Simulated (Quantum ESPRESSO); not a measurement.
# GaCuSe2 (P4/mmm) in Quantum ESPRESSO: reference runs

Aim: a first look at GaCuSe2 with PBE, on the cell as given and on a disturbed one.

Program: Quantum ESPRESSO 7.5. These are calculated values, not measurements. Logs are shortened: lines on timing, memory, paths and dates and some standing lists are left out, and cuts for length are marked.

**1. The crystal as given**

The structure is tetragonal, space group P4/mmm (No. 123). Conventional cell: a = 3.774 Å, b = 3.774 Å, c = 5.266 Å, α = 90.00°, β = 90.00°, γ = 90.00°. Se (site symmetry 4/mmm) is surrounded by 2 Ga at 2.63 Å and 4 Cu at 2.67 Å. Around Se (site symmetry 4/mmm) lie 2 Cu at 2.63 Å and 4 Ga at 2.67 Å. Ga (site symmetry 4/mmm) has 6 Se at 2.63 to 2.67 Å as nearest neighbours. Cu (site symmetry 4/mmm) has 6 Se at 2.63 to 2.67 Å as nearest neighbours.

Measurements of this composition are mostly on another form, of space group No. 122.

**2. Single point, PBE**

The input, pw.in:

```
&CONTROL
  calculation = 'scf'
  prefix = 'pwscf'
  outdir = './tmp'
  pseudo_dir = './pseudo'
  tprnfor = .true.
  tstress = .true.
  disk_io = 'nowf'
/
&SYSTEM
  ibrav = 0
  nat = 4
  ntyp = 3
  ecutwfc = 70
  ecutrho = 560
  nbnd = 26
  occupations = 'smearing'
  smearing = 'fd'
  degauss = 0.00367493
/
&ELECTRONS
  conv_thr = 8d-10
  electron_maxstep = 120
  mixing_beta = 0.5
/
ATOMIC_SPECIES
Se    78.9710 Se_pbe_v1.uspp.F.UPF
Ga    69.7230 Ga.pbe-dn-kjpaw_psl.1.0.0.UPF
Cu    63.5460 Cu.paw.z_11.ld1.psl.v1.0.0-low.upf
CELL_PARAMETERS angstrom
   3.7744160000    0.0000000000    0.0000000000
   0.0000000000    3.7744160000    0.0000000000
   0.0000000000    0.0000000000    5.2658910000
ATOMIC_POSITIONS crystal
Se     0.5000000000    0.5000000000    0.0000000000
Se     0.0000000000    0.0000000000    0.5000000000
Ga     0.5000000000    0.5000000000    0.5000000000
Cu     0.0000000000    0.0000000000    0.0000000000
K_POINTS automatic
7 7 5 0 0 0
```

Potentials or basis: SSSP 1.3 efficiency PBE.

Started as:

```bash
$ OMP_NUM_THREADS=1 pw.x -in pw.in > pw.out
```

pw.out:

```text
This program is part of the open-source Quantum ESPRESSO suite
     for quantum simulation of materials; please cite
         "P. Giannozzi et al., J. Phys.:Condens. Matter 21 395502 (2009);
         "P. Giannozzi et al., J. Phys.:Condens. Matter 29 465901 (2017);
         "P. Giannozzi et al., J. Chem. Phys. 152 154105 (2020);
     in publications or presentations arising from this work. More details at

     file Ga.pbe-dn-kjpaw_psl.1.0.0.UPF: wavefunction(s)  4S renormalized
     file Cu.paw.z_11.ld1.psl.v1.0.0-low.upf: wavefunction(s)  4S 3D renormalized
     Message from routine setup:
     using ibrav=0 with symmetry is DISCOURAGED, use correct ibrav instead

     G-vector sticks info
     --------------------
     sticks:   dense  smooth     PW     G-vecs:    dense   smooth      PW
     Sum        2249    1125    325               113171    40025    6161

     Using Slab Decomposition

     bravais-lattice index     =            0
     lattice parameter (alat)  =       7.1326  a.u.
     unit-cell volume          =     506.2534 (a.u.)^3
     number of atoms/cell      =            4
     number of atomic types    =            3
     number of electrons       =        36.00
     number of Kohn-Sham states=           26
     kinetic-energy cutoff     =      70.0000  Ry
     charge density cutoff     =     560.0000  Ry
     scf convergence threshold =      8.0E-10
     mixing beta               =       0.5000
     number of iterations used =            8  plain     mixing
     Exchange-correlation= SLA  PW   PBX  PBC
                           (   1   4   3   4   0   0   0)

     celldm(1)=   7.132613  celldm(2)=   0.000000  celldm(3)=   0.000000
     celldm(4)=   0.000000  celldm(5)=   0.000000  celldm(6)=   0.000000

     crystal axes: (cart. coord. in units of alat)
               a(1) = (   1.000000   0.000000   0.000000 )
               a(2) = (   0.000000   1.000000   0.000000 )
               a(3) = (   0.000000   0.000000   1.395154 )

     reciprocal axes: (cart. coord. in units 2 pi/alat)
               b(1) = (  1.000000  0.000000  0.000000 )
               b(2) = (  0.000000  1.000000  0.000000 )
               b(3) = (  0.000000  0.000000  0.716767 )

     PseudoPot. # 1 for Se read from file:
     Se_pbe_v1.uspp.F.UPF
     Pseudo is Ultrasoft + core correction, Zval =  6.0
     Generated by new atomic code, or converted to UPF format
     Using radial grid of  877 points,  6 beta functions with:
                l(1) =   0
                l(2) =   0
                l(3) =   1
                l(4) =   1
                l(5) =   2
                l(6) =   2
     Q(r) pseudized with  8 coefficients,  rinner =    1.300   1.300   1.300
                                                       1.300   1.300

     PseudoPot. # 2 for Ga read from file:
     Ga.pbe-dn-kjpaw_psl.1.0.0.UPF
     Pseudo is Projector augmented-wave + core cor, Zval = 13.0
     Generated using "atomic" code by A. Dal Corso  v.5.1
     Shape of augmentation charge: PSQ
     Using radial grid of 1205 points,  6 beta functions with:
                l(1) =   0
                l(2) =   0
                l(3) =   1
                l(4) =   1
                l(5) =   2
                l(6) =   2
     Q(r) pseudized with 0 coefficients

     PseudoPot. # 3 for Cu read from file:
     Cu.paw.z_11.ld1.psl.v1.0.0-low.upf
     Pseudo is Projector augmented-wave + core cor, Zval = 11.0
     Generated using &quot;atomic&quot; code by A. Dal Corso  v.6.3MaX
     Shape of augmentation charge: PSQ
     Using radial grid of 1199 points,  6 beta functions with:
                l(1) =   0
                l(2) =   0
                l(3) =   1
                l(4) =   1
                l(5) =   2
                l(6) =   2
     Q(r) pseudized with 0 coefficients

     atomic species   valence    mass     pseudopotential
     Se                6.00    78.97100     Se( 1.00)
     Ga               13.00    69.72300     Ga( 1.00)
     Cu               11.00    63.54600     Cu( 1.00)

     16 Sym. Ops., with inversion, found

   Cartesian axes

     site n.     atom                  positions (alat units)
         1        Se     tau(   1) = (   0.5000000   0.5000000   0.0000000  )
         2        Se     tau(   2) = (   0.0000000   0.0000000   0.6975769  )
         3        Ga     tau(   3) = (   0.5000000   0.5000000   0.6975769  )
         4        Cu     tau(   4) = (   0.0000000   0.0000000   0.0000000  )

     number of k points=    30  Fermi-Dirac smearing, width (Ry)=  0.0037
                       cart. coord. in units 2pi/alat
        k(    1) = (   0.0000000   0.0000000   0.0000000), wk =   0.0081633
        k(    2) = (   0.0000000   0.0000000   0.1433534), wk =   0.0163265
        k(    3) = (   0.0000000   0.0000000   0.2867067), wk =   0.0163265
        k(    4) = (   0.0000000   0.1428571   0.0000000), wk =   0.0326531
        k(    5) = (   0.0000000   0.1428571   0.1433534), wk =   0.0653061
        k(    6) = (   0.0000000   0.1428571   0.2867067), wk =   0.0653061
[... 22 lines left out ...]
        k(   29) = (   0.4285714   0.4285714   0.1433534), wk =   0.0653061
        k(   30) = (   0.4285714   0.4285714   0.2867067), wk =   0.0653061

     Dense  grid:   113171 G-vectors     FFT dimensions: (  54,  54,  75)

     Smooth grid:    40025 G-vectors     FFT dimensions: (  40,  40,  54)

     Initial potential from superposition of free atoms

     starting charge      35.9967, renormalised to      36.0000
     Starting wfcs are   26 randomized atomic wfcs

     Self-consistent Calculation

     iteration #  1     ecut=    70.00 Ry     beta= 0.50
     Davidson diagonalization with overlap
     ethr =  1.00E-02,  avg # of iterations =  5.1

     Threshold (ethr) on eigenvalues was too large:
     Diagonalizing with lowered threshold

     Davidson diagonalization with overlap
     ethr =  1.46E-04,  avg # of iterations =  7.7

     total energy              =    -578.27760027 Ry
     estimated scf accuracy    <       0.05172358 Ry

     iteration #  2     ecut=    70.00 Ry     beta= 0.50
     Davidson diagonalization with overlap
     ethr =  1.44E-04,  avg # of iterations =  3.1

     total energy              =    -578.28854353 Ry
     estimated scf accuracy    <       0.01902829 Ry

     iteration #  3     ecut=    70.00 Ry     beta= 0.50
     Davidson diagonalization with overlap
     ethr =  5.29E-05,  avg # of iterations =  3.2

     total energy              =    -578.29225566 Ry
     estimated scf accuracy    <       0.02209356 Ry

     iteration #  4     ecut=    70.00 Ry     beta= 0.50
     Davidson diagonalization with overlap
     ethr =  5.29E-05,  avg # of iterations =  2.0

     total energy              =    -578.29564530 Ry
     estimated scf accuracy    <       0.00195129 Ry

     iteration #  5     ecut=    70.00 Ry     beta= 0.50
     Davidson diagonalization with overlap
     ethr =  5.42E-06,  avg # of iterations =  8.0

     total energy              =    -578.29707969 Ry
     estimated scf accuracy    <       0.00125538 Ry

     iteration #  6     ecut=    70.00 Ry     beta= 0.50
     Davidson diagonalization with overlap
     ethr =  3.49E-06,  avg # of iterations =  1.9

     total energy              =    -578.29712785 Ry
     estimated scf accuracy    <       0.00014701 Ry

     iteration #  7     ecut=    70.00 Ry     beta= 0.50
     Davidson diagonalization with overlap
     ethr =  4.08E-07,  avg # of iterations =  6.2
[... 11 lines left out ...]
     iteration #  9     ecut=    70.00 Ry     beta= 0.50
     Davidson diagonalization with overlap
     ethr =  2.92E-09,  avg # of iterations =  2.5

     total energy              =    -578.29721628 Ry
     estimated scf accuracy    <       0.00000026 Ry

     iteration # 10     ecut=    70.00 Ry     beta= 0.50
     Davidson diagonalization with overlap
     ethr =  7.34E-10,  avg # of iterations =  4.5

     total energy              =    -578.29721636 Ry
     estimated scf accuracy    <       0.00000001 Ry

     iteration # 11     ecut=    70.00 Ry     beta= 0.50
     Davidson diagonalization with overlap
     ethr =  2.82E-11,  avg # of iterations =  8.4

     total energy              =    -578.29721639 Ry
     estimated scf accuracy    <          8.9E-09 Ry

     iteration # 12     ecut=    70.00 Ry     beta= 0.50
     Davidson diagonalization with overlap
     ethr =  2.46E-11,  avg # of iterations =  1.1

     total energy              =    -578.29721639 Ry
     estimated scf accuracy    <          8.8E-10 Ry

     iteration # 13     ecut=    70.00 Ry     beta= 0.50
     Davidson diagonalization with overlap
     ethr =  2.45E-12,  avg # of iterations =  6.4

     End of self-consistent calculation

          k = 0.0000 0.0000 0.0000 (  5007 PWs)   bands (ev):

    -6.5984  -6.4119  -6.4060  -6.3629  -6.3629  -6.0100  -3.7805   2.8477
     5.3679   5.3679   5.4818   6.1761   6.3845   6.4347   6.4347   6.5799
     7.5232   7.7546   7.7546   9.9676  12.8973  16.6334  16.6334  16.7063
    16.7063  17.1456

          k = 0.0000 0.0000 0.1434 (  5019 PWs)   bands (ev):

    -6.5884  -6.4119  -6.4060  -6.3635  -6.3635  -5.8604  -4.0569   2.9238
     5.4065   5.4083   5.4083   6.1798   6.3848   6.5073   6.5073   6.5255
     7.5814   7.5814   7.6637  11.0683  13.0117  15.2181  16.0958  16.0958
    16.2777  17.7034

          k = 0.0000 0.0000 0.2867 (  5038 PWs)   bands (ev):

    -6.5753  -6.4118  -6.4060  -6.3644  -6.3644  -5.4520  -4.6555   3.2958
     4.3819   5.4709   5.4709   6.1858   6.3852   6.7571   6.7571   7.1730
     7.1730   7.2468   8.6560  11.6422  13.2618  13.9441  15.3540  16.0241
    16.0241  16.7265

          k = 0.0000 0.1429 0.0000 (  5015 PWs)   bands (ev):

    -6.5790  -6.4132  -6.4072  -6.3661  -6.3626  -5.8724  -3.7884   3.0062
     3.7722   5.4239   5.7532   6.2989   6.3616   6.3905   6.4401   6.9408
     7.3642   7.4427   8.1078  11.0635  13.5240  15.1610  15.4333  15.8934
    16.8771  17.7011

          k = 0.0000 0.1429 0.1434 (  5025 PWs)   bands (ev):

    -6.5651  -6.4132  -6.4071  -6.3669  -6.3632  -5.7319  -4.0349   2.6778
     4.3595   5.4718   5.4796   6.1455   6.2331   6.4291   6.4504   6.6387
     7.6807   7.9612   8.2830  11.5372  13.6012  14.9112  15.0233  15.2043
    16.7919  17.4668

          k = 0.0000 0.1429 0.2867 (  5018 PWs)   bands (ev):

    -6.5459  -6.4132  -6.4069  -6.3681  -6.3641  -5.3490  -4.5810   2.6229
     4.1015   5.5740   5.5898   5.9947   6.0651   6.4487   6.7157   6.9206
     7.6440   8.1325   9.2016  11.9946  13.3993  13.7721  14.7646  15.3193
    15.6195  16.7123

          k = 0.0000 0.2857 0.0000 (  5025 PWs)   bands (ev):

    -6.5442  -6.4292  -6.3965  -6.3732  -6.3620  -5.4728  -3.8860   2.4610
     3.4532   4.5793   5.3791   6.0493   6.4521   6.4817   6.5223   6.8177
     7.0410   8.6930   8.7300  12.5755  13.2665  13.3876  15.3597  15.3891
    16.9932  17.5483
[... 129 lines left out ...]
    -6.5947  -6.4782  -6.3768  -6.3704  -6.3672  -4.3519  -4.0062   1.8612
     3.4847   4.1318   5.0112   5.4433   5.7077   6.2744   6.4867   6.6787
     7.1307   7.3884   8.2044  11.0264  14.2362  14.4820  15.1807  16.1273
    16.9138  17.6120

          k = 0.2857 0.4286 0.2867 (  5007 PWs)   bands (ev):

    -6.5923  -6.4344  -6.3784  -6.3717  -6.3667  -4.2348  -4.0885   1.2831
     3.3670   4.0622   4.9577   5.1361   5.6122   6.4879   6.6555   6.6853
     7.1910   8.1556   9.3884  12.1898  12.7375  14.4298  15.3849  15.6666
    16.6393  16.9310

          k = 0.4286 0.4286 0.0000 (  4994 PWs)   bands (ev):

    -6.6606  -6.4974  -6.3744  -6.3741  -6.3560  -4.0470  -3.8898   2.7465
     2.8483   4.5528   4.8928   5.8364   5.8573   5.8691   6.2665   6.3732
     6.5378   6.7308   7.0410   9.5142  13.3056  13.5241  17.2086  17.9943
    18.1071  19.8445

          k = 0.4286 0.4286 0.1434 (  4987 PWs)   bands (ev):

    -6.6588  -6.4711  -6.3753  -6.3749  -6.3560  -4.0321  -3.8884   2.4918
     2.9743   3.7807   4.9412   5.3910   5.4994   6.2697   6.4587   6.7086
     6.7249   6.9495   7.4051  10.2848  13.8925  14.1084  15.9927  17.4614
    17.9605  18.5767

          k = 0.4286 0.4286 0.2867 (  4996 PWs)   bands (ev):

    -6.6561  -6.4273  -6.3767  -6.3762  -6.3560  -4.0143  -3.8798   1.9950
     3.2505   3.8415   4.2067   4.8053   5.0273   6.5626   6.5862   6.7094
     6.7861   7.2469   9.2706  12.1931  13.1129  15.3658  15.3980  16.0693
    17.0914  17.0939

     the Fermi energy is     8.7871 ev

!    total energy              =    -578.29721639 Ry
     estimated scf accuracy    <          4.0E-10 Ry
     smearing contrib. (-TS)   =      -0.00089232 Ry
     internal energy E=F+TS    =    -578.29632407 Ry

     The total energy is F=E-TS. E is the sum of the following terms:
     one-electron contribution =    -149.95176043 Ry
     hartree contribution      =     111.09165046 Ry
     xc contribution           =    -142.25420915 Ry
     ewald contribution        =    -196.07099507 Ry
     one-center paw contrib.   =    -201.11100987 Ry

     convergence has been achieved in  13 iterations

     Forces acting on atoms (cartesian axes, Ry/au):

     atom    1 type  1   force =     0.00000000    0.00000000    0.00000000
     atom    2 type  1   force =     0.00000000    0.00000000    0.00000000
     atom    3 type  2   force =     0.00000000    0.00000000    0.00000000
     atom    4 type  3   force =     0.00000000    0.00000000    0.00000000

     Total force =     0.000000     Total SCF correction =     0.000000

     Computing stress (Cartesian axis) and pressure

          total   stress  (Ry/bohr**3)                   (kbar)     P=        0.35
   0.00002001   0.00000000   0.00000000            2.94        0.00        0.00
   0.00000000   0.00002001   0.00000000            0.00        2.94        0.00
   0.00000000   0.00000000  -0.00003284            0.00        0.00       -4.83

=------------------------------------------------------------------------------=
   JOB DONE.
=------------------------------------------------------------------------------=
```

Run time: 3 min. Hardware: 1 thread of Intel Xeon Platinum 8175M at 2.50GHz (Skylake/Cascade Lake), shared host; peak memory 0.5 GiB.

What came out:

```yaml
Free_energy: -7868.1345 eV
Pressure: 0.0 GPa
Band_gap_on_the_k_mesh: none (metal or under the smearing width)
```

Caveat: the run has no spin polarisation. With open d or f shells a metallic result of PBE can be an artefact of self-interaction; +U or a hybrid may open a gap.

(Continued in part 2 of 2.)
